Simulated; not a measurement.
The crystal of Hf2Si (I4/mcm), relaxed at this level, has 18.76 Å³/atom and no gap on the mesh:

```
Hf Si
1.0
    -3.29188    3.29188    2.59658
     3.29188   -3.29188    2.59658
     3.29188    3.29188   -2.59658
Hf Si
4 2
Direct
  0.84310 0.65690 0.50000
  0.34310 0.84310 0.18621
  0.15690 0.34310 0.50000
  0.65690 0.15690 0.81379
  0.75000 0.75000 0.00000
  0.25000 0.25000 0.00000
```

Cells of 15 atoms of this composition were thrown in at random at the volumes given and pushed apart as soft spheres, like charges further apart, which can already order a small cell. Each cell was relaxed without symmetry on coarser meshes and computed once more; the crystal stands on its own mesh of 10×10×10. These are results of an electronic-structure code, DFT PBE, scalar-relativistic, plane waves, PAW, not measurements.

Settings: cutoff 420 eV, Γ-centred mesh 4×4×5 on the computed 15-atom cell, Gaussian smearing of 0.10 eV; no spin polarisation. Other cells take the settings in the table.

The relaxation ran on 2×2×2 (shifted) k points with a smearing of 0.1 eV.

Question: Where do the relaxations end?

Answer: One draw a row:

```json
{"start V/V(crystal)": "1.08", "E − E(crystal) (meV/atom)": "426", "final V/V(crystal)": "1.043", "gap on mesh (eV)": "0.00", "space group at 0.1 Å": "n/a", "k mesh": "4×4×5", "P (GPa)": "0.8", "largest force (eV/Å)": "0.24", "relaxation": "stopped early"}
{"start V/V(crystal)": "1.25", "E − E(crystal) (meV/atom)": "393", "final V/V(crystal)": "1.058", "gap on mesh (eV)": "0.00", "space group at 0.1 Å": "P1", "k mesh": "5×5×6", "P (GPa)": "0.0", "largest force (eV/Å)": "0.21", "relaxation": "whole"}
```

The k mesh is coarse. Spin-orbit coupling is left out, which matters for the bands of heavy elements.

Cost: 4 runs of about 78 core-minutes in all (earlier runs that led there not counted), on Intel Xeon Processor @ 2.50GHz (Skylake/Cascade Lake) (shared hosts).